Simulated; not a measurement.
# RhPb: properties at the relaxed cell

An exercise on one series of results from a longer session: the logs are not shown, and one member is left open.

Program: an electronic-structure code. Level of theory: DFT PBEsol, scalar-relativistic, plane waves, PAW. These are calculated values, not measurements.

1 further run of the same task is left out (set aside as unsound or not needed).

### The starting structure

Symmetry: P6/mmm, No. 191, hexagonal system. The conventional cell has a = 5.663 Å, b = 5.663 Å, c = 4.443 Å, α = 90.00°, β = 90.00°, γ = 120.00°. Rh (site symmetry mmm) is surrounded by 6 Pb at 2.76 to 2.83 Å and 4 Rh at 2.83 Å. Pb (site symmetry -6m2) is surrounded by 6 Rh at 2.76 Å. Pb (site symmetry 6/mmm) is surrounded by 6 Rh at 2.83 Å.

As a file:

```
Rh Pb
1.0
     5.66276    0.00000    0.00000
    -2.83138    4.90409    0.00000
     0.00000    0.00000    4.44270
Rh Pb
3 3
Direct
  0.50000 0.00000 0.00000
  0.50000 0.50000 0.00000
  0.00000 0.50000 0.00000
  0.33333 0.66667 0.50000
  0.66667 0.33333 0.50000
  0.00000 0.00000 0.00000
```

This cell was relaxed beforehand with the same method: volume 20.56 Å³/atom, gap on the mesh none (metal).

The first run:

The input, input.yaml:

```yaml
crystal:
  lattice:
    - [5.6627598987, 0.0, 0.0]
    - [-2.8313799494, 4.9040939278, 0.0]
    - [0.0, 0.0, 4.4427001198]
  atoms:
    - { symbol: Rh, position: [0.5, 0.0, 0.0] }
    - { symbol: Rh, position: [0.5, 0.5, 0.0] }
    - { symbol: Rh, position: [0.0, 0.5, 0.0] }
    - { symbol: Pb, position: [0.3333333333, 0.6666666667, 0.5] }
    - { symbol: Pb, position: [0.6666666667, 0.3333333333, 0.5] }
    - { symbol: Pb, position: [0.0, 0.0, 0.0] }
basis:
  ecutwfc: 420
kpoints:
  mp_grid: { grid: [6, 6, 8] }
  band_path:
    path:
      - [[0.0, 0.0, 0.0], [0.5, 0.0, 0.0], [0.33333333, 0.33333333, 0.0], [0.0, 0.0, 0.0], [0.0, 0.0, 0.5], [0.5, 0.0, 0.5], [0.33333333, 0.33333333, 0.5], [0.0, 0.0, 0.5]]
      - [[0.5, 0.0, 0.5], [0.5, 0.0, 0.0]]
      - [[0.33333333, 0.33333333, 0.5], [0.33333333, 0.33333333, 0.0]]
    npoints: 14
hamiltonian:
  xc: pbesol
scf:
  occupations: { method: gaussian, width: 0.1 }
  n_extra_bands: 15
output:
  forces: true
  stress: true
  eigenvalues: true
  populations: true
  dos: { projected: true, de: 0.02, nscf_kmesh: { grid: [9, 9, 12] } }
  bader: true
```

Started as:

```console
$ dft run input.yaml --threads 2 --pin off --max-ram 5120MiB --backend cpu --events-out ev --progress --plain --runs-dir out
```

Among the steps run: Static run: bands, density of states and charges; The cell scaled to 0.97 of its volume; Volume × 1.03; The cell scaled to 0.94 of its volume; The cell scaled to 1.06 of its volume.

One of the session's tables, all rows but one given; the rest of the session is left out.

It belongs to the step «Fit of the equation of state». 

| volume (Å³/atom) | energy above the lowest point (meV/atom) | pressure (GPa) |
| --- | --- | --- |
| 19.329 | 33.9 | 9.41 |
| 19.946 | ? | ? |
| 20.563 | 0.0 | 0.00 |
| 21.180 | 7.0 | -3.53 |
| 21.797 | 26.4 | -6.46 |

Q: Estimate the row for volume (Å³/atom) = 19.946 from the others.

Worked estimate for «energy above the lowest point (meV/atom)». A straight line through the neighbours (19.329, 33.9) and (20.563, 0.0) gives 33.9 + (0.0 − 33.9) × (19.946 − 19.329) / (20.563 − 19.329) = 16.9; a parabola fitted to 3 rows on both sides gives 9.0.

**Answer.** energy above the lowest point (meV/atom): 7.9; pressure (GPa): 4.26. In «energy above the lowest point (meV/atom)» the line misses by +9.0 and the parabola by +1.1.

Wall time of the runs with 6 atoms in the input, where recorded: PBEsol fixed-volume relaxation (4 runs), 14 to 26 s each; PBEsol cell relaxation, 34 s; PBEsol single point, 47 s. They ran on 2 threads of Arm Neoverse V2. This isn't a like-for-like benchmark. The hosts were shared, so the times are rough. The program was a development build.
